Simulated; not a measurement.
# ZrSnTe (P4/nmm): settings compared

Aim: see how the results for ZrSnTe move with the level of theory and the settings. Levels: LDA, r2SCAN. Tasks: relaxation of cell and atoms.

All numbers are computed with an electronic-structure code; they aren't measurements. Logs are shortened: lines on timing, memory, paths and dates and some standing lists are left out, and cuts for length are marked.

### 1 The structure

It takes space group P4/nmm (No. 129, tetragonal). Conventional cell: a = 4.097 Å, b = 4.097 Å, c = 8.786 Å, α = 90.00°, β = 90.00°, γ = 90.00°. Around Te (site symmetry 4mm) lie 5 Zr at 3.07 to 3.13 Å. Around Sn (site symmetry -4m2) lie 4 Sn at 2.90 Å and 4 Zr at 3.09 Å. Zr (site symmetry 4mm) has 5 Te at 3.07 to 3.13 Å and 4 Sn at 3.09 Å as nearest neighbours.

The cell comes from a database or a generator and needn't be the stable form of this composition.

### 2 Relaxation of cell and atoms, LDA

input.yaml

```yaml
crystal:
  lattice:
    - [4.09707926, 0.0, 0.0]
    - [0.0, 4.09707926, 0.0]
    - [0.0, 0.0, 8.78583658]
  atoms:
    - { symbol: Te, position: [0.0, 0.5, 0.38058654] }
    - { symbol: Te, position: [0.5, 0.0, 0.61941346] }
    - { symbol: Sn, position: [0.5, 0.5, 0.0] }
    - { symbol: Sn, position: [0.0, 0.0, 0.0] }
    - { symbol: Zr, position: [0.0, 0.5, 0.73643463] }
    - { symbol: Zr, position: [0.5, 0.0, 0.26356537] }
hamiltonian:
  xc: lda
  pseudopotentials: { kind: paw }
kpoints:
  mp_grid: { grid: [7, 7, 3] }
scf:
  occupations: { method: fermi_dirac, width: 0.05 }
output:
  forces: true
  stress: true
  eigenvalues: true
relax:
  f_tol: 0.01
  max_steps: 40
  cell: { stress_tol: 0.05 }
```

Potentials or basis: built-in PAW.

Launch:

```
$ dft run input.yaml --threads 2 --pin off --max-ram 5632MiB --backend cpu --events-out ev --progress --plain --runs-dir out
```

Output:

```text
Warning: RAYON_NUM_THREADS=2 ignored (pool sized by the plan → 2); use --threads N
Engine: dft, x86_64-unknown-linux-gnu
Pseudopotentials: kind: paw
Pseudopotential: Te, paw, valence charge 16, recommended cutoff 420 eV (normal), Te.paw
Pseudopotential: Sn, paw, valence charge 14, recommended cutoff 420 eV (normal), Sn.paw
Pseudopotential: Zr, paw, valence charge 12, recommended cutoff 420 eV (normal), Zr.paw
Functional definition: SPW92
  exchange = slater_x
  correlation = pw_c
Crystal: 6 atoms, lattice volume = 147.480 Å³
Basis set: ecut = 420 eV, 2901 PW (Γ)
Bands: 51, of which v1, the nominal top of the filled ones, is band 42 counted from 1 (41 counted from 0)
Symmetry: 16 space group operations
Space group: P4/nmm (ITA 129), of the structure as read, at distance tolerance 5.3e-5 Å
k-points: 20 of 147
Non-local potential: Te, projectors of the file, l = 0: 2, l = 1: 2, l = 2: 2, l = 3: 2
Non-local potential: Sn, projectors of the file, l = 0: 2, l = 1: 2, l = 2: 2, l = 3: 2
Non-local potential: Zr, projectors of the file, l = 0: 3, l = 1: 2, l = 2: 2, l = 3: 2
PAW form: soft (Blöchl's): semilocal exchange-correlation on the pseudo side does not see the compensation charge
PAW frozen core: Te, regenerated for the run's functional, and the local potential with it (the file was generated under x = pbe(κ = 0.804, μ = 0.2195149727645171), c = pbe(β = 0.06672455060314922))
PAW frozen core: Sn, regenerated for the run's functional, and the local potential with it (the file was generated under x = pbe(κ = 0.804, μ = 0.2195149727645171), c = pbe(β = 0.06672455060314922))
PAW frozen core: Zr, regenerated for the run's functional, and the local potential with it (the file was generated under x = pbe(κ = 0.804, μ = 0.2195149727645171), c = pbe(β = 0.06672455060314922))
PAW one-centre angular grid: Te, 590 points (default); XC on 64 Gauss nodes
PAW one-centre angular grid: Sn, 590 points (default); XC on 64 Gauss nodes
PAW one-centre angular grid: Zr, 590 points (default); XC on 64 Gauss nodes
Initial density: superposition of atomic densities (neutral atoms: chi_scale 0, normalization atom), corrected by the library's trained network
Initial wavefunctions: pseudopotential atomic-orbital guess
Functional: x = slater, c = lda
SCF iter   1: F=—  HF=-33572.961764 eV  |F-HF|=—  |Δ(HF+E_count)|=         —  Δρ=6.67e-3  dr2=3.55e-2  ethr=1.77e-3  ⟨swp⟩=7.7  Hψ=4188  notcnv=0
preconditioner: auto → Kerker (q_TF=auto, 2.484 Å⁻¹)  [metal: Δε(μ)=0.076 eV  Ē_g=6.717 eV  σ=0.050 eV  W_gap=0.35  n_scr=38 (ndim 8)  ℏωp=16.2 eV  f_vac=0.000  D(μ)=1.12/eV (n_scr^D=2)]
SCF iter   2: F=—  HF=-33572.953677 eV  |F-HF|=—  |Δ(HF+E_count)|=   8.09e-3  Δρ=3.41e-3  dr2=1.17e-2  ethr=4.23e-5  ⟨swp⟩=2.0  Hψ=1669  notcnv=0  defer=3
SCF iter   3: F=—  HF=-33572.951692 eV  |F-HF|=—  |Δ(HF+E_count)|=   1.99e-3  Δρ=6.84e-4  dr2=1.38e-3  ethr=1.40e-5  ⟨swp⟩=2.4  Hψ=1642  notcnv=0  defer=3
SCF iter   4: F=—  HF=-33572.951478 eV  |F-HF|=—  |Δ(HF+E_count)|=   2.13e-4  Δρ=1.61e-4  dr2=1.28e-4  ethr=1.64e-6  ⟨swp⟩=2.0  Hψ=1162  notcnv=0  defer=3
SCF iter   5: F=—  HF=-33572.951456 eV  |F-HF|=—  |Δ(HF+E_count)|=   2.21e-5  Δρ=4.38e-5  dr2=1.51e-5  ethr=1.53e-7  ⟨swp⟩=2.0  Hψ=1198  notcnv=0  defer=3
SCF iter   6: F=—  HF=-33572.951450 eV  |F-HF|=—  |Δ(HF+E_count)|=   5.98e-6  Δρ=2.12e-5  dr2=2.85e-6  ethr=1.80e-8  ⟨swp⟩=2.6  Hψ=1658  notcnv=0  defer=3
SCF iter   7: F=—  HF=-33572.951450 eV  |F-HF|=—  |Δ(HF+E_count)|=   6.07e-7  Δρ=5.69e-6  dr2=2.30e-7  ethr=3.39e-9  ⟨swp⟩=2.0  Hψ=1216  notcnv=0  defer=3
SCF iter   8: F=-33572.951450 eV  HF=-33572.951450 eV  |F-HF|=2.99e-9  |Δ(HF+E_count)|=   2.92e-8  Δρ=1.61e-6  dr2=6.25e-9  ethr=1.19e-10  ⟨swp⟩=8.9  Hψ=3871  notcnv=0
SCF 1 converged in 8 iterations: F = -33572.951450 eV  dr2 = 6.25e-9
relax step   1: F+E_penalty+E_count = -33572.95144964 eV  Δ(F+E_penalty+E_count) = +0.000e0 eV  max|allowed force component| = 2.730e-2 eV/Å  Δτ_max = 0.0000 Å  P = -5.237 GPa  Ω = 147.480 Å³  (8 SCF iters, dr2 threshold 1.00e-7 eV, accepted)
Crystal: 6 atoms, lattice volume = 128.474 Å³
Basis set: ecut = 420 eV, 2541 PW (Γ)
[... 56 lines left out ...]
SCF iter   2: F=—  HF=-33573.102927 eV  |F-HF|=—  |Δ(HF+E_count)|=   5.31e-7  Δρ=3.12e-5  dr2=2.79e-7  ethr=1.08e-9  ⟨swp⟩=2.0  Hψ=1811  notcnv=0
SCF iter   3: F=—  HF=-33573.102927 eV  |F-HF|=—  |Δ(HF+E_count)|=   6.81e-8  Δρ=7.33e-6  dr2=4.60e-8  ethr=3.32e-10  ⟨swp⟩=2.2  Hψ=1624  notcnv=0
SCF iter   4: F=—  HF=-33573.102927 eV  |F-HF|=—  |Δ(HF+E_count)|=   2.18e-9  Δρ=1.16e-6  dr2=8.71e-9  ethr=5.47e-11  ⟨swp⟩=1.4  Hψ=1032  notcnv=0
SCF iter   5: F=—  HF=-33573.102927 eV  |F-HF|=—  |Δ(HF+E_count)|=   1.37e-9  Δρ=4.47e-7  dr2=1.72e-9  ethr=1.04e-11  ⟨swp⟩=1.9  Hψ=1107  notcnv=0
SCF iter   6: F=-33573.102927 eV  HF=-33573.102927 eV  |F-HF|=5.09e-11  |Δ(HF+E_count)|=  2.47e-10  Δρ=1.20e-7  dr2=4.55e-11  ethr=1.00e-12  ⟨swp⟩=5.0  Hψ=4302  notcnv=0
SCF 6 converged in 6 iterations: F = -33573.102927 eV  dr2 = 4.55e-11
relax step   6: F+E_penalty+E_count = -33573.10292735 eV  Δ(F+E_penalty+E_count) = +2.021e-3 eV  max|allowed force component| = 5.867e-3 eV/Å  Δτ_max = 0.0000 Å  P = +0.000 GPa  Ω = 138.749 Å³  stress off target by 8.73e-3 GPa  SCF on the basis re-selected at this cell (its energy is not comparable with the rows above)  (6 SCF iters)
basis re-selected at this cell: Δ(F+E_penalty+E_count) = +2.021e-3 eV, ΔP = -0.001 GPa vs the last step (what re-selecting the basis moved, of the pressure what is left beyond the Pulay correction that the steps carried, after the strain that the cell walked since its last selection, with what the two solves' SCF thresholds leave and, on support functions, any second-order correction that the steps lacked; it is no measure of the basis error at this ecutwfc). The dense FFT grid was sized anew with the basis: this SCF ran on 27×27×60 points, the steps before it on 30×30×60, so part of this shift can come from that change (see relax.cell in the input reference). This SCF's stress stands 8.73e-3 GPa from its target on what of the cell is left free (relax.cell.stress_tol is 5.00e-2 GPa) and its largest allowed force component is 5.87e-3 eV/Å (relax.f_tol is 1.00e-2 eV/Å): within both
SCF converged after 6 iterations
Free energy (F): -33573.102927 eV
Harris-Foulkes:  -33573.102927 eV  (|F-HF|=5.09e-11)
Internal energy: -33573.093817 eV  (E = F + TS)
E sigma→0 (E₀):  -33573.098372 eV
Entropy (-TS):   -0.009110 eV (-1.518 meV/atom)
Fermi energy:    14.117883 eV
--- Per-component energies (eV) ---
  E_band       = -660.891290
  E_kinetic    = 1417.307095
  E_local      = -4627.746747  (includes V_loc(G=0)·N_el)
  E_nonlocal   = -494.976820
  E_hartree    = 2746.191404
  E_xc         = -1332.171414
  E_vxc        = -795.763887  (∫ρ·V_xc dr)
  E_paw        = -22714.144898  (= ΣΔE_a)
  E_vpaw       = -1652.093078  (= ΣTr[D̂ρ^β])
  E_aug_tail   = -0.000319  (compensation charges beyond the density's cutoff)
  E_ewald      = -8570.500039
  E_core_change = 2.947921  (= ΣΔE_core)
  E_smearing   = -0.009110  (= −TS)
  E_closure    = 0.000000  (closes the sum)
  Σ components = -33573.102927   (vs F -33573.102927, Δ=0.00e0)
--- Forces (eV/Å), atoms counted from 1 ---
  atom   1  Te     0.00000000    -0.00000000     0.00586658
  atom   2  Te    -0.00000000     0.00000000    -0.00586658
  atom   3  Sn    -0.00000000     0.00000000     0.00000000
  atom   4  Sn     0.00000000    -0.00000000     0.00000000
  atom   5  Zr    -0.00000000     0.00000000    -0.00012666
  atom   6  Zr     0.00000000    -0.00000000     0.00012666
  max |Σ_I F_I| component: 9.54e-18 eV/Å
--- Stress (GPa, compression-positive) ---
       -0.004058       0.000000       0.000000
       -0.000000      -0.004058       0.000000
        0.000000       0.000000       0.008727
  P = ⅓ Tr σ = 0.0002 GPa (0.002 kbar)
--- Band table (eV; the first three rows and the last of 20) ---
  k-point 0: bands = ["-35.4126", "-35.4122", "-23.1509", "-23.1383", "-23.1358", "-23.1287", "-23.1263", "-23.1263", "-23.1230", "-23.1143", "-23.1136", "-23.1136", "-13.5148", "-13.5148", "-13.5142", "-13.5142", "-13.4829", "-13.4607", "-7.8907", "-7.6383", "-7.4703", "-7.3826", "-7.3826", "-7.1604", "-7.1604", "-7.1375", "-7.0819", "-6.9024", "0.6802", "2.5046", "3.0518", "9.2882", "9.4501", "10.6887", "10.6887", "10.6930", "11.4837", "11.4837", "12.1192", "12.9994", "12.9994", "13.7127", "14.1948", "14.2489", "14.7366", "14.8190", "15.0039", "15.0039", "16.7767", "17.4326", "17.4326"]
  k-point 1: bands = ["-35.4125", "-35.4123", "-23.1509", "-23.1382", "-23.1358", "-23.1287", "-23.1263", "-23.1263", "-23.1230", "-23.1143", "-23.1136", "-23.1136", "-13.5164", "-13.5164", "-13.5126", "-13.5126", "-13.4798", "-13.4638", "-7.8907", "-7.6384", "-7.4703", "-7.3826", "-7.3826", "-7.1604", "-7.1604", "-7.1375", "-7.0819", "-6.9024", "0.7541", "2.1543", "3.3713", "8.5011", "10.7060", "10.7060", "10.7346", "10.8175", "11.4263", "11.4263", "11.9602", "12.5973", "13.0333", "13.0333", "14.5247", "14.5258", "14.7357", "14.8197", "15.2220", "15.2220", "16.5688", "17.0251", "17.0251"]
  k-point 2: bands = ["-35.4120", "-35.4117", "-23.1511", "-23.1401", "-23.1350", "-23.1285", "-23.1257", "-23.1249", "-23.1224", "-23.1150", "-23.1138", "-23.1138", "-13.5281", "-13.5279", "-13.5127", "-13.5122", "-13.4803", "-13.4606", "-7.8473", "-7.6103", "-7.4479", "-7.3729", "-7.3717", "-7.1730", "-7.1716", "-7.1584", "-7.0980", "-6.9580", "0.8380", "2.5597", "3.2174", "8.9040", "9.2969", "9.4247", "10.7179", "10.8580", "11.5489", "11.6329", "12.3284", "12.5048", "12.9639", "13.6864", "14.4252", "14.5328", "14.6864", "14.9659", "15.0281", "15.8318", "16.9808", "17.1868", "17.4586"]
  k-point 19: bands = ["-35.4075", "-35.4074", "-23.1469", "-23.1463", "-23.1290", "-23.1279", "-23.1262", "-23.1260", "-23.1166", "-23.1160", "-23.1133", "-23.1131", "-13.5697", "-13.5691", "-13.5661", "-13.5655", "-13.4585", "-13.4578", "-7.6432", "-7.6044", "-7.4115", "-7.4009", "-7.3583", "-7.3331", "-7.1516", "-7.1403", "-7.0815", "-7.0529", "2.3453", "2.4645", "6.1713", "6.9278", "8.1760", "8.4288", "8.8635", "9.2713", "10.5766", "10.9820", "11.0572", "11.2470", "11.8980", "12.0022", "15.5415", "15.6088", "15.8598", "15.9856", "16.0397", "16.3935", "16.7276", "17.0060", "17.6808"]
--- Relaxed structure (5 steps of the walk, 4 accepted, 1 SCFs on fresh bases) ---
  F+E_penalty+E_count = -33573.10292735 eV   max|allowed force component| = 5.867e-3 eV/Å   (the final SCF, on the basis selected at the relaxed cell)
  cell:  # Å, volume = 138.7493 Å³
    - [4.012286786529181, 4.853863901035826e-34, 2.090895057838384e-33]
    - [3.733741462335251e-35, 4.012286786529181, 6.534047559086689e-35]
    - [5.4445473923277134e-33, 1.4011706978810936e-34, 8.618801691255728]
  atoms:
    - { symbol: Te, position: [-1.0155562595151821e-33, 0.5, 0.3815547891041609] }
    - { symbol: Te, position: [0.5, -5.345529420184391e-51, 0.618445210895839] }
    - { symbol: Sn, position: [0.5, 0.5, -1.6453787678433806e-20] }
    - { symbol: Sn, position: [8.059808789536613e-34, 0.0, -1.6453787678433283e-20] }
    - { symbol: Zr, position: [1.9488560930301495e-34, 0.5, 0.735628511688965] }
    - { symbol: Zr, position: [0.5, -9.354676485322685e-51, 0.26437148831103496] }
```

It took 21 s on 2 threads of AMD EPYC 7R13 (Zen 3), shared host; peak memory 0.58 GiB.

Results:

* Free energy: -33573.1029 eV
* Relaxed volume: 23.12 Å³/atom
* Relaxed cell: a = 4.012 Å, b = 4.012 Å, c = 8.619 Å, α = 90.00°, β = 90.00°, γ = 90.00°
* Space group after relaxing (to 0.05 Å): P4/nmm (No. 129)
* Energy gained by relaxing: 25.2 meV/atom
* Ionic steps: 5
* Pressure after relaxing: 0.0 GPa
* Largest force after relaxing: 0.006 eV/Å
* Band gap on the k mesh: 0.09 eV, indirect (least direct gap 0.38 eV)

Forces on the atoms (eV/Å):
```
Te   0.000  0.000  0.006
Te   0.000  0.000 -0.006
Sn   0.000  0.000  0.000
Sn   0.000  0.000  0.000
Zr   0.000  0.000  0.000
Zr   0.000  0.000  0.000
```

Step by step:
| step | energy change (eV) | largest force (eV/Å) | volume (Å³) |
| --- | --- | --- | --- |
| 1 | 0.0000 | 0.0273 | 147.48 |
| 2 | -0.1500 | 0.0375 | 139.88 |
| 3 | -0.1526 | 0.0714 | 138.56 |
| 4 | -0.1535 | 0.0059 | 138.75 |
| 5 | -0.1515 | 0.0059 | 138.75 |

Final structure:
```cif
data_structure
_symmetry_space_group_name_H-M 'P 1'
_symmetry_Int_Tables_number 1
_cell_length_a 4.0123
_cell_length_b 4.0123
_cell_length_c 8.6188
_cell_angle_alpha 90.000
_cell_angle_beta 90.000
_cell_angle_gamma 90.000
_cell_volume 138.75
loop_
_atom_site_label
_atom_site_type_symbol
_atom_site_fract_x
_atom_site_fract_y
_atom_site_fract_z
_atom_site_occupancy
Te1 Te 0.00000 0.50000 0.38155 1
Te2 Te 0.50000 0.00000 0.61845 1
Sn1 Sn 0.50000 0.50000 0.00000 1
Sn2 Sn 0.00000 0.00000 0.00000 1
Zr1 Zr 0.00000 0.50000 0.73563 1
Zr2 Zr 0.50000 0.00000 0.26437 1
```

Levels at points of the mesh, in eV from the valence-band top:
| k point | band 39 | band 40 | band 41 | band 42 | band 43 | band 44 | band 45 | band 46 |
| --- | --- | --- | --- | --- | --- | --- | --- | --- |
| (0.00, 0.00, 0.00) | -1.95 | -1.07 | -1.07 | -0.36 | 0.12 | 0.18 | 0.66 | 0.75 |

Caveat: odd divisions of the mesh miss points on the zone boundary, where band edges often lie, so the gap on the mesh can be too wide; the plane-wave basis is chosen anew once the cell has moved, so the energies of steps on either side of that aren't comparable; spin-orbit coupling is left out, which moves the levels of the heavy elements; the PAW data sets come from PBE, with cores solved anew for the run's functional, which leaves a small shift of forces and pressure. A k mesh can miss the band edges.

(Continued in part 2 of 2.)
